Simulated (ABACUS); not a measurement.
# ThP (Fm-3m) in ABACUS: convergence with k mesh

Aim: find how far k mesh must go before the results for ThP settle, at LDA. This setting moves, with any that are tied to it; all else stays.

All numbers are computed with ABACUS 3.10.1; they aren't measurements. Logs are shortened: lines on timing, memory, paths and dates and some standing lists are left out, and cuts for length are marked.

## Step 1: The crystal as given

The structure is cubic, space group Fm-3m (No. 225). Conventional cell: a = 5.824 Å, b = 5.824 Å, c = 5.824 Å, α = 90.00°, β = 90.00°, γ = 90.00°. Th (site symmetry m-3m) is surrounded by 6 P at 2.91 Å. P (site symmetry m-3m) has 6 Th at 2.91 Å as nearest neighbours.

## Step 2: With k mesh 1 × 1 × 1

File INPUT:

```
INPUT_PARAMETERS
suffix              ThP
calculation         scf
basis_type          lcao
pseudo_dir          ./
orbital_dir         ./
symmetry            1
dft_functional      pz
ecutwfc             123
pseudo_rcut         10
nspin               1
nbands              22
ks_solver           genelpa
smearing_method     fd
smearing_sigma      0.00734986
scf_thr             1e-07
scf_nmax            100
mixing_type         broyden
mixing_beta         0.7
cal_force           1
cal_stress          1
out_mul             1
```

File STRU:

```
ATOMIC_SPECIES
Th 232.0377 Th.upf
P 30.9738 P.upf

NUMERICAL_ORBITAL
Th_confined-atom_8au_4s3p3d2f.orb
P_confined-atom_7au_2s2p1d.orb

LATTICE_CONSTANT
1.8897261246

LATTICE_VECTORS
0.0000000000 2.9120000000 2.9120000000
2.9120000000 0.0000000000 2.9120000000
2.9120000000 2.9120000000 0.0000000000

ATOMIC_POSITIONS
Direct

Th
0.0
1
0.5000000000 0.5000000000 0.5000000000 1 1 1

P
0.0
1
0.0000000000 0.0000000000 0.0000000000 1 1 1
```

File KPT:

```
K_POINTS
0
Gamma
1 1 1 0 0 0
```

Potentials or basis: PseudoDojo NC SR 0.4.1 LDA standard, unnamed-code NC actinides, DZP LCAO (the cutoffs set its grid).

On the command line:

```bash
$ OMP_NUM_THREADS=1 mpirun -np 4 abacus > log
```

running log:

```text
[... set-up lines left out ...]
 LCAO ALGORITHM --------------- ION=   1  ELEC=   1--------------------------------

 Density error is 0.086068567054
----------------------------------------------------------
     Energy           Rydberg                 eV
----------------------------------------------------------
 E_KohnSham     -880.9538730465      -11985.9923486014
 E_Harris       -891.4564977717      -12128.8878888197
 E_Fermi        1.1587243977         15.7652542206
----------------------------------------------------------

 LCAO ALGORITHM --------------- ION=   1  ELEC=   2--------------------------------

 Density error is 0.0687539240471
----------------------------------------------------------
     Energy           Rydberg                 eV
----------------------------------------------------------
 E_KohnSham     -881.0087636749      -11986.7391739141
 E_Harris       -861.5322745559      -11721.7479448603
 E_Fermi        1.1292727386         15.3645438407
----------------------------------------------------------

 LCAO ALGORITHM --------------- ION=   1  ELEC=   3--------------------------------

 Density error is 0.0176291033123
----------------------------------------------------------
     Energy           Rydberg                 eV
----------------------------------------------------------
 E_KohnSham     -881.1442772704      -11988.5829309689
 E_Harris       -883.5957864171      -12021.9374240633
 E_Fermi        1.1511784595         15.6625864645
----------------------------------------------------------

 LCAO ALGORITHM --------------- ION=   1  ELEC=   4--------------------------------

 Density error is 0.00391689151598
----------------------------------------------------------
     Energy           Rydberg                 eV
----------------------------------------------------------
 E_KohnSham     -881.1465461000      -11988.6137999794
 E_Harris       -880.8008107841      -11983.9098296840
 E_Fermi        1.1504079230         15.6521027768
----------------------------------------------------------

 LCAO ALGORITHM --------------- ION=   1  ELEC=   5--------------------------------

 Density error is 0.00056280967696
----------------------------------------------------------
     Energy           Rydberg                 eV
----------------------------------------------------------
 E_KohnSham     -881.1465432801      -11988.6137616127
 E_Harris       -880.9819457726      -11986.3742976349
 E_Fermi        1.1514337135         15.6660593733
----------------------------------------------------------

 LCAO ALGORITHM --------------- ION=   1  ELEC=   6--------------------------------

 Density error is 6.36145084341e-05
----------------------------------------------------------
     Energy           Rydberg                 eV
----------------------------------------------------------
 E_KohnSham     -881.1465494950      -11988.6138461707
 E_Harris       -881.1446193514      -11988.5875852199
 E_Fermi        1.1516282764         15.6687065363
----------------------------------------------------------

 LCAO ALGORITHM --------------- ION=   1  ELEC=   7--------------------------------

 Density error is 1.39097797357e-05
----------------------------------------------------------
     Energy           Rydberg                 eV
----------------------------------------------------------
 E_KohnSham     -881.1465494965      -11988.6138461908
 E_Harris       -881.1500839434      -11988.6619348082
 E_Fermi        1.1516522790         15.6690331095
----------------------------------------------------------

 LCAO ALGORITHM --------------- ION=   1  ELEC=   8--------------------------------

 Density error is 9.73470618168e-07
----------------------------------------------------------
     Energy           Rydberg                 eV
----------------------------------------------------------
 E_KohnSham     -881.1465494993      -11988.6138462299
 E_Harris       -881.1468180387      -11988.6174998951
 E_Fermi        1.1516496348         15.6689971324
----------------------------------------------------------

 LCAO ALGORITHM --------------- ION=   1  ELEC=   9--------------------------------

 Density error is 1.17653357343e-07
----------------------------------------------------------
     Energy           Rydberg                 eV
----------------------------------------------------------
 E_KohnSham     -881.1465494995      -11988.6138462325
 E_Harris       -881.1465720438      -11988.6141529638
 E_Fermi        1.1516492577         15.6689920026
----------------------------------------------------------

 LCAO ALGORITHM --------------- ION=   1  ELEC=  10--------------------------------

 Density error is 5.35157375619e-09
----------------------------------------------------------
     Energy           Rydberg                 eV
----------------------------------------------------------
 E_KohnSham     -881.1465494995      -11988.6138462323
 E_KS(sigma->0) -881.1366075254      -11988.4785787349
 E_Harris       -881.1465485425      -11988.6138332117
 E_band         -154.6089513966      -2103.5627007987
 E_one_elec     -635.6067124123      -8647.8729758541
 E_Hartree      279.8986311272       3808.2162457299
 E_xc           -110.3708974494      -1501.6730986858
 E_Ewald        -415.0476868168      -5647.0134824276
 E_entropy(-TS) -0.0198839482        -0.2705349948
 E_descf        0.0000000000         0.0000000000
 E_exx          0.0000000000         0.0000000000
 E_Fermi        1.1516492295         15.6689916188
----------------------------------------------------------

 charge density convergence is achieved
 final etot is -11988.613846 eV
 EFERMI = 15.668991619 eV

 STATE ENERGY(eV) AND OCCUPATIONS    NSPIN == 1
 1/1 kpoint (Cartesian) = 0.0000 0.0000 0.0000 (1931 pws)
       1       -257.830        2.00000
       2       -165.173        2.00000
       3       -165.173        2.00000
       4       -165.173        2.00000
       5       -66.0685        2.00000
       6       -66.0685        2.00000
[... 14 lines left out ...]
      21        17.2558    2.56683e-07
      22        17.2558    2.56683e-07

 correction force for each atom along direction 1 is -1.22305e-13
 correction force for each atom along direction 2 is 3.88968e-13
 correction force for each atom along direction 3 is -9.09476e-15
------------------------------------------------------------------------------------------
 TOTAL-FORCE (eV/Angstrom)
------------------------------------------------------------------------------------------
                       Th1         0.0000000000         0.0000000000         0.0000000000
                        P1         0.0000000000         0.0000000000         0.0000000000
------------------------------------------------------------------------------------------

----------------------------------------------------------------
 TOTAL-STRESS (KBAR)
----------------------------------------------------------------
       145.3812280220        -0.0000000000        -0.0000000000
         0.0000000000       145.3812280220        -0.0000000000
         0.0000000000        -0.0000000000       145.3812280220
----------------------------------------------------------------
 TOTAL-PRESSURE: 145.381228 KBAR

 --------------------------------------------
 !FINAL_ETOT_IS -11988.6138462323451677 eV
 --------------------------------------------
```

stdout:

```text
[... set-up lines left out ...]
 Self-consistent calculations for electrons
 ---------------------------------------------------------
 SPIN    KPOINTS         PROCESSORS  THREADS     NBASE
 1       1               4           4           55
 ---------------------------------------------------------
[... 24 lines left out ...]
 TOTAL-STRESS (KBAR)
----------------------------------------------------------------
       145.3812280220        -0.0000000000        -0.0000000000
         0.0000000000       145.3812280220        -0.0000000000
         0.0000000000        -0.0000000000       145.3812280220
----------------------------------------------------------------
 TOTAL-PRESSURE: 145.381228 KBAR
```

It took 14 s on 4 MPI ranks of Intel Xeon Platinum 8375C at 2.90GHz (Ice Lake), shared host; peak memory 0.52 GiB.

What came out:

| Property | Result |
| --- | --- |
| Free energy | -11988.6138 eV |
| Pressure | 14.5 GPa |
| Band gap on the k mesh | none (metal or under the smearing width) |
| Mulliken charges | Th +0.52; P -0.52 e |

## Step 3: With k mesh 2 × 2 × 2

INPUT is that of step 2.

STRU is that of step 2.

File KPT:

```
K_POINTS
0
Gamma
2 2 2 0 0 0
```

Potentials or basis: PseudoDojo NC SR 0.4.1 LDA standard, unnamed-code NC actinides, DZP LCAO (the cutoffs set its grid).

On the command line:

```bash
$ OMP_NUM_THREADS=1 mpirun -np 4 abacus > log
```

It took 12 s on 4 MPI ranks of Intel Xeon Platinum 8375C at 2.90GHz (Ice Lake), shared host; peak memory 0.52 GiB.

What came out:

| Item | Value |
| --- | --- |
| Free energy | -11997.2356 eV |
| Pressure | -2.7 GPa |
| Band gap on the k mesh | none (metal or under the smearing width) |
| Mulliken charges | Th +0.47; P -0.47 e |

## Step 4: With k mesh 3 × 3 × 3

INPUT is that of step 3.

STRU is that of step 3.

File KPT:

```
K_POINTS
0
Gamma
3 3 3 0 0 0
```

On the command line:

```bash
$ OMP_NUM_THREADS=1 mpirun -np 4 abacus > log
```

Wall time 12 s (4 MPI ranks of Intel Xeon Platinum 8375C at 2.90GHz (Ice Lake), shared host); peak memory 0.56 GiB.

What came out:

```yaml
Free_energy: -11997.2737 eV
Pressure: -2.7 GPa
Band_gap_on_the_k_mesh: none (metal or under the smearing width)
Mulliken_charges: Th +0.49; P -0.49 e
```

## Step 5: With k mesh 4 × 4 × 4

INPUT is that of step 4.

STRU is that of step 4.

File KPT:

```
K_POINTS
0
Gamma
4 4 4 0 0 0
```

On the command line:

```bash
$ OMP_NUM_THREADS=1 mpirun -np 4 abacus > log
```

Wall time 12 s (4 MPI ranks of Intel Xeon Platinum 8375C at 2.90GHz (Ice Lake), shared host); peak memory 0.56 GiB.

What came out:

```
Free energy            : -11997.4189 eV
Pressure               : -3.7 GPa
Band gap on the k mesh : none (metal or under the smearing width)
Mulliken charges       : Th +0.46; P -0.46 e
```

## Step 6: With k mesh 5 × 5 × 5

INPUT is that of step 5.

STRU is that of step 5.

File KPT:

```
K_POINTS
0
Gamma
5 5 5 0 0 0
```

Potentials or basis: PseudoDojo NC SR 0.4.1 LDA standard, unnamed-code NC actinides, DZP LCAO (the cutoffs set its grid).

On the command line:

```bash
$ OMP_NUM_THREADS=1 mpirun -np 4 abacus > log
```

It took 12 s on 4 MPI ranks of Intel Xeon Platinum 8375C at 2.90GHz (Ice Lake), shared host; peak memory 0.56 GiB.

It converged, with:

| Quantity | Value |
| --- | --- |
| Free energy | -11997.4296 eV |
| Pressure | -3.6 GPa |
| Band gap on the k mesh | none (metal or under the smearing width) |
| Mulliken charges | Th +0.47; P -0.47 e |

## Step 7: With k mesh 6 × 6 × 6

INPUT is that of step 6.

STRU is that of step 6.

File KPT:

```
K_POINTS
0
Gamma
6 6 6 0 0 0
```

On the command line:

```bash
$ OMP_NUM_THREADS=1 mpirun -np 4 abacus > log
```

It took 13 s on 4 MPI ranks of Intel Xeon Platinum 8375C at 2.90GHz (Ice Lake), shared host; peak memory 0.56 GiB.

The run converged. Its results:

* Free energy: -11997.4118 eV
* Pressure: -3.4 GPa
* Band gap on the k mesh: none (metal or under the smearing width)
* Mulliken charges: Th +0.47; P -0.47 e

## Step 8: With k mesh 7 × 7 × 7

INPUT is that of step 7.

STRU is that of step 7.

File KPT:

```
K_POINTS
0
Gamma
7 7 7 0 0 0
```

On the command line:

```bash
$ OMP_NUM_THREADS=1 mpirun -np 4 abacus > log
```

Wall time 12 s (4 MPI ranks of Intel Xeon Platinum 8375C at 2.90GHz (Ice Lake), shared host); peak memory 0.52 GiB.

It converged, with:

- Free energy: -11997.3979 eV
- Pressure: -3.4 GPa
- Band gap on the k mesh: none (metal or under the smearing width)
- Mulliken charges: Th +0.47; P -0.47 e

## Step 9: With k mesh 9 × 9 × 9

INPUT is that of step 8.

STRU is that of step 8.

File KPT:

```
K_POINTS
0
Gamma
9 9 9 0 0 0
```

Potentials or basis: PseudoDojo NC SR 0.4.1 LDA standard, unnamed-code NC actinides, DZP LCAO (the cutoffs set its grid).

On the command line:

```bash
$ OMP_NUM_THREADS=1 mpirun -np 4 abacus > log
```

It took 14 s on 4 MPI ranks of Intel Xeon Platinum 8375C at 2.90GHz (Ice Lake), shared host; peak memory 0.56 GiB.

Results (log left out):

- Free energy: -11997.4094 eV
- Pressure: -3.5 GPa
- Band gap on the k mesh: none (metal or under the smearing width)
- Mulliken charges: Th +0.47; P -0.47 e

## Step 10: With k mesh 10 × 10 × 10

INPUT is that of step 9.

STRU is that of step 9.

File KPT:

```
K_POINTS
0
Gamma
10 10 10 0 0 0
```

On the command line:

```bash
$ OMP_NUM_THREADS=1 mpirun -np 4 abacus > log
```

It took 13 s on 4 MPI ranks of Intel Xeon Platinum 8375C at 2.90GHz (Ice Lake), shared host; peak memory 0.56 GiB.

Results (log left out):

```yaml
Free_energy: -11997.4036 eV
Pressure: -3.5 GPa
Band_gap_on_the_k_mesh: none (metal or under the smearing width)
Mulliken_charges: Th +0.47; P -0.47 e
```

## Step 11: Summary

```
      k mesh  energy less the tightest run, at zero smearing (meV/atom)  pressure (GPa)  SCF cycles  CPU time (s)
   1 × 1 × 1                                                    4452.47           14.54          10            53
   2 × 2 × 2                                                      85.90           -2.67           9            45
   3 × 3 × 3                                                      77.98           -2.67           9            47
   4 × 4 × 4                                                     -10.57           -3.69           9            45
   5 × 5 × 5                                                     -12.72           -3.64           9            47
   6 × 6 × 6                                                      -6.34           -3.45           9            50
   7 × 7 × 7                                                       3.20           -3.42           9            48
   9 × 9 × 9                                                      -4.70           -3.51           9            54
10 × 10 × 10                                                       0.00           -3.47           9            49
```

Against the tightest run, the pressure stays within 0.1 GPa from 6 × 6 × 6 on. Not settled before the last step: the energy (to 1 meV/atom). Meshes of other sizes hit other points, so gaps and Fermi surfaces needn't settle smoothly. The tightest run that finished is the yardstick and may itself not be fully converged.

Caveats: the atomic orbitals were generated for these runs and aren't a published set; spin-orbit coupling is left out, which moves the levels of the heavy elements; the basis of atomic orbitals isn't converged, which shifts pressures, moduli and gaps.
